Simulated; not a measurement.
**Sensitivity of the gradients in Hg₃S₂F₂ to the input**

This input was run with an electronic-structure code:

```yaml
crystal:
  lattice:
    - [-4.0953796453, 4.0953796453, 4.0953796453]
    - [4.0953796453, -4.0953796453, 4.0953796453]
    - [4.0953796453, 4.0953796453, -4.0953796453]
  atoms:
    - { symbol: Hg, position: [0.92096125, 0.17096125, 0.75] }
    - { symbol: Hg, position: [0.25, 0.57903875, 0.32903875] }
    - { symbol: Hg, position: [0.32903875, 0.25, 0.57903875] }
    - { symbol: Hg, position: [0.75, 0.92096125, 0.17096125] }
    - { symbol: Hg, position: [0.17096125, 0.75, 0.92096125] }
    - { symbol: Hg, position: [0.57903875, 0.32903875, 0.25] }
    - { symbol: S, position: [0.5, 0.0, 0.92191798] }
    - { symbol: S, position: [0.0, 0.92191798, 0.5] }
    - { symbol: S, position: [0.57808202, 0.57808202, 0.57808202] }
    - { symbol: S, position: [0.92191798, 0.5, 0.0] }
    - { symbol: F, position: [0.5, 0.0, 0.436168] }
    - { symbol: F, position: [0.0, 0.436168, 0.5] }
    - { symbol: F, position: [0.436168, 0.5, 0.0] }
    - { symbol: F, position: [0.063832, 0.063832, 0.063832] }
kpoints:
  mp_grid: { grid: [4, 4, 4] }
scf:
  occupations: { method: fermi_dirac, width: 0.02 }
  max_iter: 100
hamiltonian:
  xc: pbe
  pseudopotentials: { kind: paw }
output:
  forces: true
  stress: true
  populations: true
  efg:
    quadrupole_moments_barn: { Hg: 0.387, S: -0.0694 }
    contact_densities: true
basis:
  ecutrho_ratio: 1
```

It converged. Of its output the block on the nuclei alone is shown, without the SCF iterations, energies, forces and stress (one atom of each set):

```
--- PAW observables at the nuclei: V_zz in 10²¹ V/m², potentials from the cell's mean, atoms counted from 1 ---
  atom   1  Hg V_zz =   -51.085639   η = 0.3840   by run symmetry: allowed   C_q = -478.0399 MHz
            electrostatic potential = -16788.716537 V   contact ρ = 14129202.069176 e/Å³
  atom   7  S  V_zz =    -3.042324   η = 0.0000   by run symmetry: allowed   C_q = +5.1053 MHz
            electrostatic potential = -1635.247401 V   contact ρ = 19771.572795 e/Å³
  atom  11  F  V_zz =    -2.013196   η = 0.0000   by run symmetry: allowed
            electrostatic potential = -743.054998 V   contact ρ = 3128.004670 e/Å³
```

Q: Can these gradients be trusted, and how do they compare with a run on standard settings?

A: No. Against the standard input the change is `basis.ecutrho_ratio`: not typed → 1; `scf.max_iter`: not typed → 100. A site carries the number of its first atom; V_zz in 10²¹ V/m².

| site | V_zz standard | η standard | V_zz here | η here |
| --- | --- | --- | --- | --- |
| Hg | -45.0 | 0.38 | -51.1 | 0.38 |
| S | -3.01 | 0.00 | -3.04 | 0.00 |
| F | -2.21 | 0.00 | -2.01 | 0.00 |

The largest change of V_zz is on Hg, from -45.0 to -51.1. In per cent, |V_zz| changes by +13 on Hg, +1 on S, -9 on F (all sites that start above 0.5). SCF iterations: 7 and 7. New warnings: cutoff below recommended. The changed input holds a density cutoff far too low, so its numbers aren't properties of the crystal.

On the reference run: Spin–orbit coupling is left out, which by the program's warning shifts gradients at and beside heavy atoms such as Hg by some per cent, and by up to a factor of two.

Run times: two timed runs behind this (inputs of 14 atoms) took 14 s of wall time each, on one thread of Intel Xeon Platinum 8488C (Sapphire Rapids). Launch command: `dft run input.yaml --threads 1 --pin off --max-ram 2560MiB --backend cpu --events-out ev --progress --plain --runs-dir out`. The hosts were shared, and the program was a development build.
